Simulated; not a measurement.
## Sb: pressure as volume per atom varies

All results are calculated. Periodic Kohn-Sham DFT of a crystal at fixed atoms; pressure and stress are positive in compression; the energy is the free energy less that of spherical unpolarised free atoms; site moments are those in the method's own spheres, positive along +z.

Cell of the first row (space group I4/mmm, No. 139):
```
cell vectors (Å)
  -1.4743     1.4743     2.4294
   1.4743    -1.4743     2.4294
   1.4743     1.4743    -2.4294
atoms (fractions of the cell vectors)
Sb  0.00000  0.00000  0.00000
```

Settings of every row: method all-electron PAW; functional PBE; relativity scalar; k mesh 19x19x19; filling fermi-dirac; smearing width 0.05 eV; nucleus gaussian.

Atom start moment: 0 on all atoms.

Limits: all rows lie far from zero pressure; no spin-orbit coupling on heavy atoms.

| row | volume per atom (Å³) | pressure (GPa) |
| --- | --- | --- |
| 1 | 21.121 | 28.863 |
| 2 | 21.57 | 25.328 |
| 3 | 22.02 | 22.138 |
| 4 | 22.244 | 20.658 |
| 5 | 22.469 | 19.247 |
| 6 | 22.694 | 17.905 |
| 7 | 22.918 | ? |
| 8 | 23.368 | 14.271 |
| 9 | 23.817 | 12.142 |

Question: what pressure should row 7 give?

Worked fit of pressure. Take u = (V_r/V)^(2/3) − 1 with V_r = 22.357 Å³ an atom, which is twice the finite (Eulerian) strain; such expansions in the strain, on which the Birch-Murnaghan equation of state is built, carry the rest volume and the bulk modulus. The shown rows have u = 0.03864, 0.02418, 0.01018, 0.00338, -0.00333, -0.00992, -0.02905, -0.0413. Least squares give pressure = 19.94 + 210.481 × u + 525.87 × u² GPa; a straight line predicts inner rows, each left out in turn, worse (root mean square 0.28 against 0.0052 GPa). The rows lie off it by 0.005, -0.009, 0.001, 0.001, 0.002, 0.001, 0.002, -0.002 (root mean square 0.0039 GPa). The withheld row has u = -0.01639, so the fit gives 19.94 + 210.481 × (-0.01639) + 525.87 × (-0.01639)² = 16.631 GPa.

The calculation gave 16.63 GPa. The fit lies 0.001 GPa (0.006 % of the column's range) above it, one unit of the last digit.

Time and hardware: 9 timed runs behind this needed 7.8 to 16 s of wall time each (median 10 s), on one thread of Intel Xeon 6975P-C (Granite Rapids) or Intel Xeon Platinum 8488C (Sapphire Rapids). Launch command: `dft run input.yaml --threads 1 --pin off --max-ram 3072MiB --backend cpu --events-out ev --progress --plain --runs-dir out`. The hosts were shared, so the times are rough. The program was a development build.
